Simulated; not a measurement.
# TaSe2 (P-3m1): further runs, part 2 of 2

Earlier steps stand in the parts before.

**3. Single point, PBE**

input.yaml reads:

```yaml
crystal:
  lattice:
    - [3.5098476785, 0.0, 0.0]
    - [-1.7549238393, 3.039617253, 0.0]
    - [0.0, 0.0, 6.59959885]
  atoms:
    - { symbol: Ta, position: [0.0, 0.0, 0.0] }
    - { symbol: Se, position: [0.3333333333, 0.6666666667, 0.24660727] }
    - { symbol: Se, position: [0.6666666667, 0.3333333333, 0.75339273] }
hamiltonian:
  xc: pbe
  pseudopotentials: { kind: paw }
kpoints:
  mp_grid: { grid: [9, 9, 4] }
scf:
  occupations: { method: gaussian, width: 0.029 }
output:
  forces: true
  stress: true
  eigenvalues: true
  write_density: true
  write_potential: true
  elf: true
  volumetric_format: npy
```

Potentials or basis: built-in PAW.

Command:

```console
dft run input.yaml --threads 2 --pin off --max-ram 5632MiB --backend cpu --events-out ev --progress --plain --runs-dir out
```

Wall time 0.88 s (2 threads of AMD EPYC 9R45 (Zen 5), shared host); peak memory 0.43 GiB.

It converged, with:

```yaml
Free_energy: -20872.7821 eV
Pressure: 1.2 GPa
Largest_force: 0.312 eV/Å
Band_gap_on_the_k_mesh: none (metal or under the smearing width)
```

Forces in eV/Å, atoms in the order of the input:
```
Ta   0.000  0.000  0.000
Se   0.000  0.000  0.312
Se   0.000  0.000 -0.312
```

Stress tensor (GPa, compression positive):
```
0.52 0.00 0.00
0.00 0.52 0.00
0.00 0.00 2.69
```

Levels at points of the mesh, in eV from the Fermi level:
```csv
k point,band 20,band 21,band 22,band 23,band 24,band 25,band 26,band 27
"(0.00, 0.00, 0.00)",-1.31,-0.13,-0.13,-0.03,0.16,0.16,3.89,3.89
"(0.00, 0.00, -0.50)",-3.16,-0.22,-0.22,0.15,0.15,0.71,4.11,4.11
```

Caveat: this functional lacks dispersion, which binds the layers, so the pressure and a relaxed spacing across them are unreliable. The run has no spin-orbit coupling, so splittings on Ta are missing.

**4. Single point, PBE**

Changes to input.yaml since step 3:

```diff
@@ -15,3 +15,3 @@
 scf:
-  occupations: { method: gaussian, width: 0.029 }
+  occupations: { method: gaussian, width: 0.03 }
 output:
@@ -20,5 +20 @@
   eigenvalues: true
-  write_density: true
-  write_potential: true
-  elf: true
-  volumetric_format: npy
```

Potentials or basis: built-in PAW.

Command:

```console
dft run input.yaml --threads 2 --pin off --max-ram 5632MiB --backend cpu --events-out ev --progress --plain --runs-dir out
```

The program printed:

```text
Warning: RAYON_NUM_THREADS=2 ignored (pool sized by the plan → 2); use --threads N
Engine: dft, x86_64-unknown-linux-gnu
Pseudopotentials: kind: paw
Pseudopotential: Ta, paw, valence charge 13, recommended cutoff 420 eV (normal), Ta.paw
Pseudopotential: Se, paw, valence charge 16, recommended cutoff 420 eV (normal), Se.paw
Functional definition: PBE
  parameter kappa = 0.804
  parameter beta = 0.06672455060314922
  exchange = pbe_x(kappa = kappa, mu = beta*pi^2/3)
  correlation = pbe_c(beta = beta)
Crystal: 3 atoms, lattice volume = 70.408 Å³
[... 47 lines left out ...]
  atom   2  Se     0.00000000     0.00000000     0.31157047
  atom   3  Se    -0.00000000    -0.00000000    -0.31157047
  max |Σ_I F_I| component: 3.47e-18 eV/Å
--- Stress (GPa, compression-positive) ---
        0.519764       0.000000       0.000000
        0.000000       0.519764       0.000000
        0.000000       0.000000       2.690090
  P = ⅓ Tr σ = 1.2432 GPa (12.432 kbar)
--- Band table (eV; the first three rows and the last of 43) ---
  k-point 0: bands = ["-58.0990", "-37.0638", "-37.0638", "-37.0634", "-37.0634", "-37.0538", "-37.0538", "-37.0535", "-37.0535", "-37.0480", "-37.0476", "-24.5631", "-24.5631", "-24.5240", "-3.9360", "-2.5788", "4.3767", "7.4880", "7.4880", "9.4021", "10.5817", "10.5817", "10.6792", "10.8719", "10.8719", "14.5985", "14.5985"]
  k-point 1: bands = ["-58.0990", "-37.0638", "-37.0638", "-37.0633", "-37.0633", "-37.0538", "-37.0538", "-37.0535", "-37.0535", "-37.0479", "-37.0476", "-24.5632", "-24.5632", "-24.5240", "-3.8640", "-2.7012", "4.7302", "7.4974", "7.4974", "8.4007", "10.5355", "10.5355", "10.8670", "10.8670", "11.1896", "14.7086", "14.7086"]
  k-point 2: bands = ["-58.0990", "-37.0638", "-37.0638", "-37.0633", "-37.0633", "-37.0538", "-37.0538", "-37.0535", "-37.0535", "-37.0478", "-37.0477", "-24.5632", "-24.5632", "-24.5240", "-3.7757", "-2.8381", "5.2148", "7.5069", "7.5069", "7.5470", "10.4906", "10.4906", "10.8621", "10.8621", "11.4210", "14.8216", "14.8216"]
  k-point 42: bands = ["-58.0919", "-37.0635", "-37.0627", "-37.0627", "-37.0622", "-37.0539", "-37.0539", "-37.0536", "-37.0536", "-37.0467", "-37.0467", "-24.6838", "-24.6838", "-24.4819", "-2.1316", "-2.1316", "5.6386", "5.8191", "5.8191", "7.2516", "7.4875", "7.4875", "11.9754", "11.9784", "11.9784", "15.1763", "15.1763"]
```

Wall time 0.69 s (2 threads of AMD EPYC 9R45 (Zen 5), shared host); peak memory 0.42 GiB.

Results:

- Free energy: -20872.7822 eV
- Pressure: 1.2 GPa
- Largest force: 0.312 eV/Å
- Band gap on the k mesh: none (metal or under the smearing width)

Forces on the atoms (eV/Å):
```
Ta   0.000  0.000  0.000
Se   0.000  0.000  0.312
Se   0.000  0.000 -0.312
```

Levels at points of the mesh, in eV from the Fermi level:
```csv
k point,band 21,band 22,band 23,band 24,band 25,band 26
"(0.00, 0.00, 0.00)",-0.13,-0.13,-0.03,0.16,0.16,3.89
"(0.00, 0.00, -0.50)",-0.22,-0.22,0.15,0.15,0.71,4.11
```

Caveat: this functional lacks dispersion, which binds the layers, so the pressure and a relaxed spacing across them are unreliable.

**5. The runs side by side**

| task | level | cell | smearing | gap on the mesh (eV) | pressure (GPa) | largest force (eV/Å) |
| --- | --- | --- | --- | --- | --- | --- |
| relaxation of cell and atoms | BLYP+D4 | relaxed | fermi-dirac 0.05 eV | - | 0.0 | - |
| single point | PBE | as given | gaussian 0.029 eV | none | 1.2 | 0.31 |
| single point | PBE | as given | gaussian 0.03 eV | none | 1.2 | 0.31 |

Alike in all rows: potentials or basis built-in PAW; no spin polarisation; k mesh 9 × 9 × 4; cutoff (eV) 420.

Caveats: this functional lacks dispersion, which binds the layers, so the pressure and a relaxed spacing across them are unreliable (some runs); the plane-wave basis is chosen anew once the cell has moved, so the energies of steps on either side of that aren't comparable (some runs); the PAW data sets come from PBE, with cores solved anew for the run's functional, which leaves a small shift of forces and pressure (some runs).

Absolute energies hang on the potentials; compare differences alone.
